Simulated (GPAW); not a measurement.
Input of a GPAW 26.7.0 run:

Contents of run.py:

```python
from ase import Atoms
from ase.calculators.mixing import SumCalculator
from ase.filters import FrechetCellFilter
from ase.io import write
from ase.optimize import BFGS
from dftd3.ase import DFTD3
from gpaw import GPAW, PW, setup_paths

setup_paths.insert(0, '.')

atoms = Atoms(['Pd'],
              cell=[[0.0, 1.9465, 1.9465],
                    [1.9465, 0.0, 1.9465],
                    [1.9465, 1.9465, 0.0]],
              scaled_positions=[[0.0, 0.0, 0.0]],
              pbc=True)

calc = GPAW(mode=PW(600),
            xc='PBEsol',
            kpts={'size': (12, 12, 12), 'gamma': True},
            occupations={'name': 'fermi-dirac', 'width': 0.05},
            nbands=17,
            convergence={'density': 1e-05, 'forces': 0.0001},
            maxiter=150,
            txt='gpaw.txt')
atoms.calc = SumCalculator([calc, DFTD3(method='pbesol', damping='d3bj')])
opt = BFGS(FrechetCellFilter(atoms), trajectory='relax.traj', logfile='-')
done = opt.run(fmax=0.02, steps=60)
calc.write('gs.gpw')
write('result.traj', atoms)
print('Converged:', done)
print('Cell:', atoms.cell.cellpar().round(4))
print('Volume:', round(atoms.get_volume(), 4))
print(atoms.get_scaled_positions().round(5))
```

Potentials or basis: PAW data sets generated in the run's folder for this functional, pw.

Launch:

```sh
$ gpaw-setup -f PBEsol Pd
$ OMP_NUM_THREADS=1 python run.py
```

Estimate the relaxed cell.

a = 2.710 Å, b = 2.710 Å, c = 2.710 Å, α = 60.00°, β = 60.00°, γ = 60.00°.

Estimate the dispersion energy per atom.

-0.651 eV.

Step by step:
| step | energy change (eV) | largest force (eV/Å) | pressure (GPa) | volume (Å³) |
| --- | --- | --- | --- | --- |
| 1 | 0.0000 | 0.0000 | -9.34 | 14.75 |
| 2 | -0.0200 | 0.0000 | -2.06 | 14.22 |
| 3 | -0.0210 | 0.0000 | 0.19 | 14.08 |

Caveat: the real-space grid changes only in steps as the cell moves; pairwise dispersion overbinds metals, which lowers pressure and volume.

Run time: the PBEsol+D3(BJ) cell relaxation behind this took 36 s on one thread of Arm Neoverse V1. The host was shared with other jobs, which can slow a run.
